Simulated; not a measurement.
# LiBr: single point with PBE

The system is LiBr.

```
CELL_PARAMETERS angstrom
0.00000 2.75065 2.75065
2.75065 0.00000 2.75065
2.75065 2.75065 0.00000
ATOMIC_POSITIONS crystal
Br 0.48086 0.51112 0.50882
Li 0.01860 0.99315 0.99891
```

The cell isn't the ideal one: atoms moved at random, drawn with an rms of 0.05 Å.

```yaml
Program: an electronic-structure code
Task: single point
Functional: PBE
Potentials_or_basis: all-electron LAPW, scalar-relativistic
Cutoff: 152 eV (chosen from the basis error)
Basis_error_allowed: 0.001 eV/atom
k_mesh: 8 × 8 × 8
Occupations: fermi-dirac, width 0.05 eV
Spin: no spin polarisation
```

| Item | Value |
| --- | --- |
| Pressure | 0.3 GPa |
| Largest force | 0.060 eV/Å |
| Band gap on the k mesh | 4.93 eV, direct |
| Loewdin charges | Br -0.59; Li +0.65 e |

Forces on the atoms (eV/Å):
```
Br  -0.039  0.038  0.026
Li   0.039 -0.038 -0.026
```

Stress tensor (GPa, compression positive):
```
0.28 0.00 0.00
0.00 0.28 0.00
0.00 0.00 0.20
```

Levels at points of the mesh, in eV from the valence-band top:
```csv
k point,band 10,band 11,band 12,band 13,band 14,band 15,band 16,band 17,band 18
"(0.00, 0.00, 0.00)",-44.38,-13.44,-0.02,-0.01,0.00,4.93,10.42,10.47,10.49
"(0.00, 0.00, -0.50)",-44.38,-12.97,-2.88,-0.28,-0.27,5.63,8.13,8.13,11.75
"(0.00, -0.50, 0.00)",-44.38,-12.97,-2.88,-0.28,-0.27,5.63,8.12,8.13,11.74
"(0.00, -0.50, -0.50)",-44.38,-12.79,-2.88,-1.15,-1.14,6.23,7.09,11.64,12.44
"(-0.50, 0.00, 0.00)",-44.38,-12.97,-2.88,-0.28,-0.27,5.63,8.10,8.11,11.70
"(-0.50, 0.00, -0.50)",-44.38,-12.79,-2.88,-1.15,-1.14,6.23,7.09,11.64,12.44
"(-0.50, -0.50, 0.00)",-44.38,-12.79,-2.88,-1.15,-1.14,6.23,7.09,11.62,12.44
"(-0.50, -0.50, -0.50)",-44.38,-12.97,-2.88,-0.28,-0.27,5.63,8.13,8.13,11.75
```

Run time: 31 s on 1 thread of Intel(R) Xeon(R) Platinum 8375C CPU @ 2.90GHz (Ice Lake), on a shared host, peak memory 0.44 GiB.
